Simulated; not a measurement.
Turn this script for the program, Python API into the input file that the command-line program reads.

`run_scf.py`
```python
from dataclasses import dataclass
from pathlib import Path
import warnings

import dft
from ase.io.cube import read_cube_data
from ase.units import Bohr
import numpy as np
from pymatgen.core import Structure
from scipy.ndimage import map_coordinates


@dataclass(frozen=True)
class Settings:
    functional: str = "pbesol"
    dispersion: str = "d3bjatm"
    cutoff_ev: int = 380
    kgrid: tuple[int, ...] = (4, 4, 3)
    occupations: str = "Fermi-Dirac"
    sigma: float = 0.02
    scf_tol: float = 1e-08
    max_scf: int = 200


cfg = Settings()


def main() -> None:
    warnings.simplefilter("ignore", dft.DeckWarning)

    vectors = np.array([
        [3.306298, 0.0, 0.0],
        [0.0, 3.306298, 0.0],
        [0.0, 0.0, 4.667893],
    ])
    structure = (
        dft.Lattice.of(vectors)
        .atom("Zr", (0.5, 0.5, 0.5))
        .atom("Hf", (0.0, 0.0, 0.0))
        .atom("C", (0.0, 0.0, 0.5))
        .atom("C", (0.5, 0.5, 0.0))
    )

    base = structure.calculation()
    base = base.functional(cfg.functional, dispersion=cfg.dispersion)
    base = base.basis(cfg.cutoff_ev, density_ratio=6).kpoints(*cfg.kgrid, center="monkhorst-pack")
    base = base.occupations(cfg.occupations, width=cfg.sigma)
    base = base.scf(tolerance=cfg.scf_tol, max_iterations=cfg.max_scf)
    base = base.density()
    base = base.output_files(volumetric_format=["cube", "npy"])
    history = []
    res = base.session().plan().execute(on_event=lambda event: history.append(event["data"]["dr2_ev"]) if event["event"] == "scf_iter" else None)
    rep = res.report
    print("density residual by iteration (eV):", " ".join(f"{value:.1e}" for value in history[:40]))

    energy = rep["free_energy_ev"]
    print("HfZrC2: {:.6f} eV = {:.6f} Ry = {:.6f} Ha".format(energy, energy / 13.605693, energy / 27.211386))
    print("Fermi level {:.4f} eV, {} k-points, {} symmetry operations".format(rep["fermi_energy_ev"], rep["n_kpoints"], rep["n_symmetry_ops"]))

    folder = Path(res.write_results("cubes"))
    print("\n".join((folder / "rho.cube").read_text().splitlines()[: 6 + 4]))
    values, cube_atoms = read_cube_data(str(folder / "rho.cube"))
    print("electrons from the file:", round(values.mean() * cube_atoms.get_volume() / Bohr ** 3, 3))

    final = Structure(res.lattice.cell_ang, [s.symbol for s in res.lattice.sites], [s.position_frac for s in res.lattice.sites])
    rho = res.density()
    total = sum(channel.density_e_per_ang3 for channel in rho.channels[:2])
    grid_cell = np.asarray(rho.fft_grid_basis) @ res.lattice.cell_ang
    partner = min(final.get_neighbors(final[0], 5.0), key=lambda n: n.nn_distance)
    line = np.linspace(final[0].coords, partner.coords, 11)
    points = (line @ np.linalg.inv(grid_cell)) * rho.dims
    values = map_coordinates(total, points.T, order=3, mode="grid-wrap")
    print(f"from {final[0].specie} to {partner.specie}, {partner.nn_distance:.3f} A")
    for t, value in zip(np.linspace(0, partner.nn_distance, 11), values):
        print(f"{t:7.3f} A  {value:9.4f} e/A^3")


if __name__ == "__main__":
    main()
```

```console
$ python run_scf.py
density residual by iteration (eV): 5.4e-02 6.2e-03 5.3e-04 4.0e-05 6.9e-06 1.2e-06 1.2e-07 7.3e-09
HfZrC2: -20225.320451 eV = -1486.533648 Ry = -743.266824 Ha
Fermi level 17.3131 eV, 6 k-points, 16 symmetry operations
dft rho
values in e/bohr^3 (x slowest, z fastest)
    4    0.000000    0.000000    0.000000
   27    0.231407    0.000000    0.000000
   27    0.000000    0.231407    0.000000
   40    0.000000    0.000000    0.220526
   40   40.000000    3.123999    3.123999    4.410520
   72   72.000000    0.000000    0.000000    0.000000
    6    6.000000    0.000000    0.000000    4.410520
    6    6.000000    3.123999    3.123999    0.000000
electrons from the file: 46.0
from Zr to C, 2.334 A
  0.000 A     2.6640 e/A^3
  0.233 A     3.6829 e/A^3
  0.467 A     3.9947 e/A^3
  0.700 A     2.3001 e/A^3
  0.934 A     0.8758 e/A^3
  1.167 A     0.4658 e/A^3
  1.400 A     0.5468 e/A^3
  1.634 A     0.9106 e/A^3
  1.867 A     1.4448 e/A^3
  2.101 A     1.6962 e/A^3
  2.334 A     1.6297 e/A^3
```

`input.yaml`:
```yaml
crystal:
  lattice:
    - [3.306298, 0.0, 0.0]
    - [0.0, 3.306298, 0.0]
    - [0.0, 0.0, 4.667893]
  atoms:
    - { symbol: Zr, position: [0.5, 0.5, 0.5] }
    - { symbol: Hf, position: [0.0, 0.0, 0.0] }
    - { symbol: C, position: [0.0, 0.0, 0.5] }
    - { symbol: C, position: [0.5, 0.5, 0.0] }
basis:
  ecutwfc: 380.0
  ecutrho_ratio: 6
kpoints:
  mp_grid: { grid: [4, 4, 3], shift: [0.5, 0.5, 0.0] }
hamiltonian:
  xc: pbesol
  dispersion: d3bjatm
scf:
  max_iter: 200
  convergence: { dr2_threshold: 1.0e-08 }
  occupations: { method: fermi_dirac, width: 0.02 }
output:
  write_density: true
  volumetric_format: [cube, npy]
```

The program run on that file:
```console
$ dft run input.yaml --threads 1 --pin off --max-ram 3072MiB --backend cpu --events-out ev --progress --plain --runs-dir out
Warning: basis.ecutwfc = 380 eV is below the records' recommended 420 eV, and the density's cutoff is lower with it unless basis.ecutrho_ratio is high enough to keep the records' density cutoff: compare with a run at a higher cutoff
Engine: dft, aarch64-unknown-linux-gnu
Pseudopotentials: kind: paw
Pseudopotential: Zr, paw, valence charge 12, recommended cutoff 420 eV (normal), Zr.paw
Pseudopotential: Hf, paw, valence charge 26, recommended cutoff 420 eV (normal), Hf.paw
Pseudopotential: C, paw, valence charge 4, recommended cutoff 420 eV (normal), C.paw
Functional definition: PBEsol
  exchange = pbesol_x
  correlation = pbesol_c
Crystal: 4 atoms, lattice volume = 51.028 Å³
Basis set: ecut = 380 eV, 855 PW (Γ)
Bands: 27, of which v1, the nominal top of the filled ones, is band 23 counted from 1 (22 counted from 0)
Symmetry: 16 space group operations
Space group: P4/mmm (ITA 123), of the structure as read, at distance tolerance 3.7e-5 Å
k-points: 6 of 48
Non-local potential: Zr, projectors of the file, l = 0: 3, l = 1: 2, l = 2: 2, l = 3: 2
Non-local potential: Hf, projectors of the file, l = 0: 3, l = 1: 2, l = 2: 2, l = 3: 3
Non-local potential: C, projectors of the file, l = 0: 2, l = 1: 2, l = 2: 1
PAW form: soft (Blöchl's): semilocal exchange-correlation on the pseudo side does not see the compensation charge
PAW frozen core: Zr, regenerated for the run's functional, and the local potential with it (the file was generated under x = pbe(κ = 0.804, μ = 0.2195149727645171), c = pbe(β = 0.06672455060314922))
PAW frozen core: Hf, regenerated for the run's functional, and the local potential with it (the file was generated under x = pbe(κ = 0.804, μ = 0.2195149727645171), c = pbe(β = 0.06672455060314922))
PAW frozen core: C, regenerated for the run's functional, and the local potential with it (the file was generated under x = pbe(κ = 0.804, μ = 0.2195149727645171), c = pbe(β = 0.06672455060314922))
PAW one-centre angular grid: Zr, 590 points (default); XC on 64 Gauss nodes
PAW one-centre angular grid: Hf, 590 points (default); XC on 64 Gauss nodes
PAW one-centre angular grid: C, 110 points (default); XC on 64 Gauss nodes
Initial density: superposition of atomic densities (neutral atoms: chi_scale 0, normalization atom), corrected by the library's trained network
Initial wavefunctions: pseudopotential atomic-orbital guess
Functional: x = pbesol(κ = 0.804, μ = 0.12345679012345678), c = pbesol(β = 0.046)
SCF iter   1: F=—  HF=-20225.334591 eV  |F-HF|=—  |Δ(HF+E_count)|=         —  Δρ=9.13e-3  dr2=5.44e-2  ethr=1.77e-3  ⟨swp⟩=3.8  Hψ=550  notcnv=0
preconditioner: auto → Kerker (q_TF=auto, 2.682 Å⁻¹)  [metal: Δε(μ)=0.009 eV  Ē_g=16.525 eV  σ=0.020 eV  W_gap=0.12  n_scr=14 (ndim 8)  ℏωp=33.7 eV  f_vac=0.000  D(μ)=4.14/eV (n_scr^D=48)]
SCF iter   2: F=—  HF=-20225.322094 eV  |F-HF|=—  |Δ(HF+E_count)|=   1.25e-2  Δρ=3.02e-3  dr2=6.23e-3  ethr=1.18e-4  ⟨swp⟩=2.0  Hψ=259  notcnv=0
SCF iter   3: F=—  HF=-20225.320544 eV  |F-HF|=—  |Δ(HF+E_count)|=   1.55e-3  Δρ=8.43e-4  dr2=5.30e-4  ethr=1.35e-5  ⟨swp⟩=2.0  Hψ=241  notcnv=0
SCF iter   4: F=—  HF=-20225.320493 eV  |F-HF|=—  |Δ(HF+E_count)|=   5.11e-5  Δρ=3.00e-4  dr2=3.97e-5  ethr=1.15e-6  ⟨swp⟩=2.0  Hψ=277  notcnv=0
SCF iter   5: F=—  HF=-20225.320445 eV  |F-HF|=—  |Δ(HF+E_count)|=   4.78e-5  Δρ=1.20e-4  dr2=6.94e-6  ethr=8.63e-8  ⟨swp⟩=2.0  Hψ=298  notcnv=0
SCF iter   6: F=—  HF=-20225.320451 eV  |F-HF|=—  |Δ(HF+E_count)|=   5.52e-6  Δρ=3.48e-5  dr2=1.23e-6  ethr=1.51e-8  ⟨swp⟩=2.2  Hψ=265  notcnv=0
SCF iter   7: F=—  HF=-20225.320451 eV  |F-HF|=—  |Δ(HF+E_count)|=   2.35e-7  Δρ=1.39e-5  dr2=1.17e-7  ethr=2.68e-9  ⟨swp⟩=2.0  Hψ=300  notcnv=0
SCF iter   8: F=-20225.320451 eV  HF=-20225.320451 eV  |F-HF|=7.48e-9  |Δ(HF+E_count)|=   3.63e-8  Δρ=3.40e-6  dr2=7.32e-9  ethr=2.17e-11  ⟨swp⟩=1.2  Hψ=498  notcnv=0
SCF 1 converged in 8 iterations: F = -20225.320451 eV  dr2 = 7.32e-9
  greatest PAW one-centre occupation: 0.998 electrons in one spin orbital (limit 2), on the Hf atom at site 1 (counted from 0), in its partial waves of l = 3
SCF converged after 8 iterations
Free energy (F): -20225.320451 eV
Harris-Foulkes:  -20225.320451 eV  (|F-HF|=7.48e-9)
Internal energy: -20225.315802 eV  (E = F + TS)
E sigma→0 (E₀):  -20225.318126 eV
Entropy (-TS):   -0.004648 eV (-1.162 meV/atom)
Fermi energy:    17.313147 eV
--- Per-component energies (eV) ---
  E_band       = 20.586557
  E_kinetic    = 932.773634
  E_local      = -6290.642984  (includes V_loc(G=0)·N_el)
  E_nonlocal   = -1105.705562
  E_hartree    = 2867.583039
  E_xc         = -555.841444
  E_vxc        = -578.054335  (∫ρ·V_xc dr)
  E_paw        = -9896.152224  (= ΣΔE_a)
  E_vpaw       = 1327.056384  (= ΣTr[D̂ρ^β])
  E_aug_tail   = 0.000005  (compensation charges beyond the density's cutoff)
  E_ewald      = -6177.389748
  E_disp       = -1.399531  (pairwise vdW)
  E_core_change = 1.459013  (= ΣΔE_core)
  E_smearing   = -0.004648  (= −TS)
  E_closure    = -0.000000  (closes the sum)
  Σ components = -20225.320451   (vs F -20225.320451, Δ=0.00e0)
```

Caveats:
- These settings explore the input space; cutoff and mesh may be short of convergence.
- The cutoff lies under the one recommended for these potentials.
- Dispersion corrections can be off by several per cent in the lattices of metals, and by several GPa in the pressure at a fixed cell.
- The mesh is modest for a metal, so energies can be off by several to tens of meV an atom and pressures by half a GPa or more; differences at equal mesh fare better.
- An absolute Fermi energy rests on an arbitrary zero of the periodic potential and has no direct meaning.
- Spin-orbit coupling, which matters for elements this heavy, is left out.
- Grid values close to the nuclei reflect the PAW or pseudopotential construction, not the all-electron fields.
- The structure comes from a database of computed cells and needn't be a stable or known phase.
- The script silences the warnings on its input, which a real study should read.
- Wall time of the script: 2.4 s on 1 thread of Arm Neoverse V1 (shared host), peak memory 0.43 GiB.

(Lines on the test bed's own set-up are left out of the output.)
